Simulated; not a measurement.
# BAsO4 (I-4): a series of runs

Aim: see how the results for BAsO4 move with the level of theory and the settings. Levels: PBE, LDA. Tasks: single point.

All numbers are computed with an electronic-structure code; they aren't measurements. Logs are shortened: lines on timing, memory, paths and dates and some standing lists are left out, and cuts for length are marked.

### 1 The cell of the first run

Symmetry: I-4, No. 82, tetragonal system. Conventional cell: a = 4.458 Å, b = 4.458 Å, c = 6.796 Å, α = 90.00°, β = 90.00°, γ = 90.00°. O (site symmetry 1) is surrounded by 1 B at 1.49 Å and 1 As at 1.66 Å. Around As (site symmetry -4) lie 4 O at 1.66 Å. Around B (site symmetry -4) lie 4 O at 1.49 Å.

### 2 Single point, PBE (another cell of the same crystal, with 6 atoms)

The input, input.yaml:

```yaml
crystal:
  lattice:
    - [-2.229, 2.229, 3.398]
    - [2.229, -2.229, 3.398]
    - [2.229, 2.229, -3.398]
  atoms:
    - { symbol: O, position: [0.7, 0.12, 0.1] }
    - { symbol: O, position: [0.02, 0.6, 0.9] }
    - { symbol: As, position: [0.0, 0.0, 0.0] }
    - { symbol: O, position: [0.88, 0.98, 0.58] }
    - { symbol: O, position: [0.4, 0.3, 0.42] }
    - { symbol: B, position: [0.75, 0.25, 0.5] }
hamiltonian:
  xc: pbe
  pseudopotentials: { kind: paw }
kpoints:
  mp_grid: { grid: [8, 8, 8] }
scf:
  occupations: { method: gaussian, width: 0.1 }
output:
  forces: true
  stress: true
  eigenvalues: true
```

Potentials or basis: built-in PAW.

The run is started by

```
dft run input.yaml --threads 2 --pin off --max-ram 5632MiB --backend cpu --events-out ev --progress --plain --runs-dir out
```

The program printed:

```text
Warning: RAYON_NUM_THREADS=2 ignored (pool sized by the plan → 2); use --threads N
Engine: dft, aarch64-unknown-linux-gnu
Pseudopotentials: kind: paw
Pseudopotential: O, paw, valence charge 6, recommended cutoff 420 eV (normal), O.paw
Pseudopotential: As, paw, valence charge 15, recommended cutoff 420 eV (normal), As.paw
Pseudopotential: B, paw, valence charge 3, recommended cutoff 420 eV (normal), B.paw
Functional definition: PBE
  parameter kappa = 0.804
  parameter beta = 0.06672455060314922
  exchange = pbe_x(kappa = kappa, mu = beta*pi^2/3)
  correlation = pbe_c(beta = beta)
Crystal: 6 atoms, lattice volume = 67.531 Å³
Basis set: ecut = 420 eV, 1323 PW (Γ), exchange–correlation on 64×64×64 points (8 copies of the dense FFT grid, shifted against one another)
Bands: 27, of which v1, the nominal top of the filled ones, is band 21 counted from 1 (20 counted from 0)
Symmetry: 4 space group operations
Space group: I-4 (ITA 82), of the structure as read, at distance tolerance 4.1e-5 Å
k-points: 78 of 512 (time reversal used)
Non-local potential: O, projectors of the file, l = 0: 2, l = 1: 2, l = 2: 1
Non-local potential: As, projectors of the file, l = 0: 2, l = 1: 2, l = 2: 3, l = 3: 1
Non-local potential: B, projectors of the file, l = 0: 2, l = 1: 2, l = 2: 1
PAW form: soft (Blöchl's): semilocal exchange-correlation on the pseudo side does not see the compensation charge
PAW one-centre angular grid: O, 110 points (default); XC on 64 Gauss nodes
PAW one-centre angular grid: As, 590 points (default); XC on 64 Gauss nodes
PAW one-centre angular grid: B, 110 points (default); XC on 64 Gauss nodes
Initial density: superposition of atomic densities (neutral atoms: chi_scale 0, normalization atom), corrected by the library's trained network
Initial wavefunctions: pseudopotential atomic-orbital guess
Functional: x = pbe(κ = 0.804, μ = 0.2195149727645171), c = pbe(β = 0.06672455060314922)
SCF iter   1: F=—  HF=-7281.616600 eV  |F-HF|=—  |Δ(HF+E_count)|=         —  Δρ=1.45e-3  dr2=3.68e-4  ethr=1.77e-3  ⟨swp⟩=5.3  Hψ=9480  notcnv=0
preconditioner: auto → none  [insulator: Δε(μ)=5.218 eV  Ē_g=16.777 eV  σ=0.100 eV  W_gap=1.00  n_scr=14 (ndim 8)  ℏωp=25.6 eV  f_vac=0.160  D(μ)=0.00/eV (n_scr^D=0)  ε∞_Penn≈3.3]
SCF iter   2: F=—  HF=-7281.618843 eV  |F-HF|=—  |Δ(HF+E_count)|=   2.24e-3  Δρ=7.47e-4  dr2=1.30e-4  ethr=8.77e-7  ⟨swp⟩=3.0  Hψ=4822  notcnv=0
SCF iter   3: F=—  HF=-7281.619216 eV  |F-HF|=—  |Δ(HF+E_count)|=   3.73e-4  Δρ=3.28e-4  dr2=2.46e-5  ethr=3.09e-7  ⟨swp⟩=2.0  Hψ=2913  notcnv=0
automatic band count: iteration 3 solves 26 bands in place of 27: the levels show a gap, and the empty bands left out lie too high to hold charge; the band table lists the bands solved (type scf.n_extra_bands for more)
SCF iter   4: F=—  HF=-7281.619305 eV  |F-HF|=—  |Δ(HF+E_count)|=   8.97e-5  Δρ=7.76e-5  dr2=2.51e-6  ethr=5.85e-8  ⟨swp⟩=2.0  Hψ=3316  notcnv=0
SCF iter   5: F=—  HF=-7281.619306 eV  |F-HF|=—  |Δ(HF+E_count)|=   7.37e-7  Δρ=2.99e-5  dr2=4.45e-7  ethr=5.98e-9  ⟨swp⟩=2.0  Hψ=3146  notcnv=0
SCF iter   6: F=-7281.619306 eV  HF=-7281.619306 eV  |F-HF|=5.11e-10  |Δ(HF+E_count)|=   4.03e-8  Δρ=9.21e-6  dr2=3.54e-8  ethr=2.38e-10  ⟨swp⟩=7.6  Hψ=8574  notcnv=0
SCF 1 converged in 6 iterations: F = -7281.619306 eV  dr2 = 3.54e-8
SCF converged after 6 iterations
Free energy (F): -7281.619306 eV
Harris-Foulkes:  -7281.619306 eV  (|F-HF|=5.11e-10)
Internal energy: -7281.619306 eV  (E = F + TS)
E sigma→0 (E₀):  -7281.619306 eV
Fermi energy:    6.433936 eV
--- Per-component energies (eV) ---
  E_band       = -418.068915
  E_kinetic    = 859.309892
  E_local      = -4101.221781  (includes V_loc(G=0)·N_el)
  E_nonlocal   = -459.542404
  E_hartree    = 1851.410838
  E_xc         = -404.292472
  E_vxc        = -491.575131  (∫ρ·V_xc dr)
  E_paw        = -2555.783870  (= ΣΔE_a)
  E_vpaw       = 72.120627  (= ΣTr[D̂ρ^β])
  E_aug_tail   = 0.010024  (compensation charges beyond the density's cutoff)
  E_ewald      = -2471.509531
  E_smearing   = -0.000000  (= −TS)
  E_closure    = 0.000000  (closes the sum)
  Σ components = -7281.619306   (vs F -7281.619306, Δ=0.00e0)
--- Forces (eV/Å), atoms counted from 1 ---
  atom   1  O      1.76019842    -0.49131992    -0.55928495
  atom   2  O     -1.76019842     0.49131992    -0.55928495
  atom   3  As     0.00000000    -0.00000000     0.00000000
  atom   4  O     -0.49131992    -1.76019842     0.55928495
  atom   5  O      0.49131992     1.76019842     0.55928495
  atom   6  B     -0.00000000     0.00000000     0.00000000
  max |Σ_I F_I| component: 2.36e-16 eV/Å
--- Stress (GPa, compression-positive) ---
        9.646323       0.000029       0.000000
       -0.000029       9.646323      -0.000000
        0.000000      -0.000000      10.826153
  P = ⅓ Tr σ = 10.0396 GPa (100.396 kbar)
--- Band table (eV; the first three rows and the last of 78) ---
  k-point 0: bands = ["-31.6378", "-31.6193", "-31.6193", "-31.5174", "-31.4820", "-16.8171", "-13.5620", "-13.5620", "-13.1894", "-6.7392", "-2.7186", "-2.7186", "-1.7141", "0.6855", "1.3910", "2.2476", "2.9108", "2.9108", "3.3104", "3.3938", "3.3938", "9.0434", "12.0517", "13.8665", "13.8665", "14.5860"]
  k-point 1: bands = ["-31.6378", "-31.6193", "-31.6192", "-31.5174", "-31.4820", "-16.7240", "-13.7222", "-13.5829", "-13.2158", "-6.5730", "-2.8963", "-2.5802", "-1.5681", "0.5761", "1.5216", "2.2950", "2.7508", "2.8882", "3.1505", "3.3387", "3.4528", "9.3645", "12.2195", "13.5004", "13.8706", "14.8665"]
  k-point 2: bands = ["-31.6378", "-31.6195", "-31.6189", "-31.5173", "-31.4819", "-16.4575", "-14.1321", "-13.6317", "-13.2881", "-6.1395", "-3.2720", "-2.2250", "-1.2840", "0.3457", "1.6492", "2.1549", "2.4734", "2.8155", "3.0333", "3.3960", "3.5536", "9.9715", "12.5682", "13.0330", "13.9532", "15.3175"]
  k-point 77: bands = ["-31.6380", "-31.6185", "-31.6185", "-31.5176", "-31.4820", "-15.6378", "-15.0647", "-13.6835", "-13.6835", "-4.4761", "-3.4241", "-1.6789", "-1.6789", "1.1143", "1.5628", "1.7935", "1.8007", "1.8007", "2.0213", "3.7584", "3.7584", "11.1422", "12.2346", "12.2346", "13.1448", "14.9982"]
```

It took 9.6 s on 2 threads of Arm Neoverse V1, shared host; peak memory 0.42 GiB.

Results:

```
Free energy            : -7281.6193 eV
Pressure               : 10.0 GPa
Largest force          : 1.911 eV/Å
Band gap on the k mesh : 5.22 eV, indirect (least direct gap 5.65 eV)
```

Forces on the atoms (eV/Å):
```
O    1.760 -0.491 -0.559
O   -1.760  0.491 -0.559
As   0.000  0.000  0.000
O   -0.491 -1.760  0.559
O    0.491  1.760  0.559
B    0.000  0.000  0.000
```

Levels at points of the mesh, in eV from the valence-band top:
| k point | band 18 | band 19 | band 20 | band 21 | band 22 | band 23 | band 24 | band 25 |
| --- | --- | --- | --- | --- | --- | --- | --- | --- |
| (0.00, 0.00, 0.00) | -0.91 | -0.51 | -0.43 | -0.43 | 5.22 | 8.23 | 10.04 | 10.04 |
| (0.00, 0.00, -0.50) | -0.58 | -0.55 | -0.36 | -0.11 | 6.60 | 8.91 | 9.38 | 10.12 |
| (0.00, -0.50, 0.00) | -1.11 | -0.85 | -0.39 | 0.00 | 6.47 | 8.78 | 9.54 | 9.72 |
| (-0.50, -0.50, -0.50) | -2.02 | -1.80 | -0.06 | -0.06 | 7.32 | 8.41 | 8.41 | 9.32 |

Caveat: the pressure holds a Pulay correction of +0.8 GPa for the finite cutoff; forces of over 1 eV/Å show positions far from the minimum, so gaps and moduli don't describe the material at rest.

### 3 Single point, LDA (another cell of the same crystal, with 6 atoms)

input.yaml, as its differences from that of step 2:

```diff
@@ -13,3 +13,3 @@
 hamiltonian:
-  xc: pbe
+  xc: lda
   pseudopotentials: { kind: paw }
@@ -18,3 +18,3 @@
 scf:
-  occupations: { method: gaussian, width: 0.1 }
+  occupations: { method: gaussian, width: 0.05 }
 output:
```

Potentials or basis: built-in PAW.

The run is started by

```
dft run input.yaml --threads 2 --pin off --max-ram 5632MiB --backend cpu --events-out ev --progress --plain --runs-dir out
```

The program printed:

```text
Warning: RAYON_NUM_THREADS=2 ignored (pool sized by the plan → 2); use --threads N
[... 5 set-up lines as earlier in the session ...]
Functional definition: SPW92
  exchange = slater_x
  correlation = pw_c
Crystal: 6 atoms, lattice volume = 67.531 Å³
Basis set: ecut = 420 eV, 1323 PW (Γ)
Bands: 27, of which v1, the nominal top of the filled ones, is band 21 counted from 1 (20 counted from 0)
[... 2 set-up lines as earlier in the session ...]
k-points: 78 of 512 (time reversal used)
[... 4 set-up lines as earlier in the session ...]
PAW frozen core: O, regenerated for the run's functional, and the local potential with it (the file was generated under x = pbe(κ = 0.804, μ = 0.2195149727645171), c = pbe(β = 0.06672455060314922))
[... 25 lines left out ...]
  E_band       = -432.362182
  E_kinetic    = 853.654901
  E_local      = -4107.342122  (includes V_loc(G=0)·N_el)
  E_nonlocal   = -445.535771
  E_hartree    = 1845.969300
  E_xc         = -397.405389
  E_vxc        = -486.428158  (∫ρ·V_xc dr)
  E_paw        = -2424.897054  (= ΣΔE_a)
  E_vpaw       = 61.334554  (= ΣTr[D̂ρ^β])
  E_aug_tail   = 0.010215  (compensation charges beyond the density's cutoff)
  E_ewald      = -2471.509531
  E_core_change = 2.508750  (= ΣΔE_core)
  E_smearing   = -0.000000  (= −TS)
  E_closure    = 0.000000  (closes the sum)
  Σ components = -7144.546702   (vs F -7144.546702, Δ=0.00e0)
--- Forces (eV/Å), atoms counted from 1 ---
  atom   1  O      1.58379958     0.02873537    -0.42656346
  atom   2  O     -1.58379958    -0.02873537    -0.42656346
  atom   3  As     0.00000000    -0.00000000     0.00000000
  atom   4  O      0.02873537    -1.58379958     0.42656346
  atom   5  O     -0.02873537     1.58379958     0.42656346
  atom   6  B     -0.00000000     0.00000000     0.00000000
  max |Σ_I F_I| component: 2.22e-16 eV/Å
--- Stress (GPa, compression-positive) ---
        0.095649       0.000008       0.000000
       -0.000008       0.095649      -0.000000
        0.000000      -0.000000       1.548996
  P = ⅓ Tr σ = 0.5801 GPa (5.801 kbar)
--- Band table (eV; the first three rows and the last of 78) ---
  k-point 0: bands = ["-32.0908", "-32.0727", "-32.0727", "-31.9724", "-31.9366", "-16.9907", "-13.6200", "-13.6200", "-13.2409", "-7.1343", "-3.1518", "-3.1518", "-2.1412", "0.3145", "1.0725", "1.8776", "2.5481", "2.5481", "2.9510", "3.0415", "3.0415", "8.5308", "11.4438", "13.3184", "13.3184", "13.8610"]
  k-point 1: bands = ["-32.0908", "-32.0727", "-32.0726", "-31.9724", "-31.9366", "-16.8964", "-13.7881", "-13.6427", "-13.2688", "-6.9631", "-3.3247", "-3.0112", "-1.9919", "0.2007", "1.2091", "1.9284", "2.3760", "2.5270", "2.7912", "2.9841", "3.0993", "8.8596", "11.6201", "12.9199", "13.3253", "14.1661"]
  k-point 2: bands = ["-32.0907", "-32.0729", "-32.0724", "-31.9722", "-31.9365", "-16.6269", "-14.2140", "-13.6958", "-13.3453", "-6.5212", "-3.6869", "-2.6509", "-1.6991", "-0.0384", "1.3377", "1.7731", "2.1034", "2.4542", "2.6691", "3.0475", "3.2047", "9.4780", "11.9879", "12.4461", "13.4182", "14.6072"]
  k-point 77: bands = ["-32.0909", "-32.0720", "-32.0720", "-31.9725", "-31.9366", "-15.8184", "-15.1618", "-13.7508", "-13.7508", "-4.8298", "-3.7859", "-2.0994", "-2.0994", "0.7479", "1.1483", "1.4015", "1.4373", "1.4373", "1.6859", "3.4189", "3.4189", "10.6308", "11.6675", "11.6675", "12.5724", "14.3262"]
```

It took 9.2 s on 2 threads of Arm Neoverse V1, shared host; peak memory 0.41 GiB.

Results:

```yaml
Free_energy: -7144.5467 eV
Pressure: 0.6 GPa
Largest_force: 1.640 eV/Å
Band_gap_on_the_k_mesh: 5.04 eV, indirect (least direct gap 5.49 eV)
```

Forces in eV/Å, atoms in the order of the input:
```
O    1.584  0.029 -0.427
O   -1.584 -0.029 -0.427
As   0.000  0.000  0.000
O    0.029 -1.584  0.427
O   -0.029  1.584  0.427
B    0.000  0.000  0.000
```

Stress tensor (GPa, compression positive):
```
0.10 0.00 0.00
0.00 0.10 0.00
0.00 0.00 1.55
```

Levels at points of the mesh, in eV from the valence-band top:
| k point | band 17 | band 18 | band 19 | band 20 | band 21 | band 22 | band 23 | band 24 | band 25 | band 26 |
| --- | --- | --- | --- | --- | --- | --- | --- | --- | --- | --- |
| (0.00, 0.00, 0.00) | -0.94 | -0.94 | -0.54 | -0.44 | -0.44 | 5.04 | 7.96 | 9.83 | 9.83 | 10.37 |
| (0.00, 0.00, -0.50) | -1.93 | -0.60 | -0.56 | -0.37 | -0.12 | 6.44 | 8.66 | 9.20 | 9.89 | 11.44 |
| (0.00, -0.50, 0.00) | -1.49 | -1.14 | -0.88 | -0.40 | 0.00 | 6.31 | 8.55 | 9.31 | 9.51 | 11.31 |
| (-0.50, -0.50, -0.50) | -2.05 | -2.05 | -1.80 | -0.07 | -0.07 | 7.14 | 8.18 | 8.18 | 9.09 | 10.84 |

Caveat: the pressure holds a Pulay correction of +1.0 GPa for the finite cutoff; the PAW data sets come from PBE, with cores solved anew for the run's functional, which leaves a small shift of forces and pressure; forces of over 1 eV/Å show positions far from the minimum, so gaps and moduli don't describe the material at rest. A k mesh can miss the band edges.
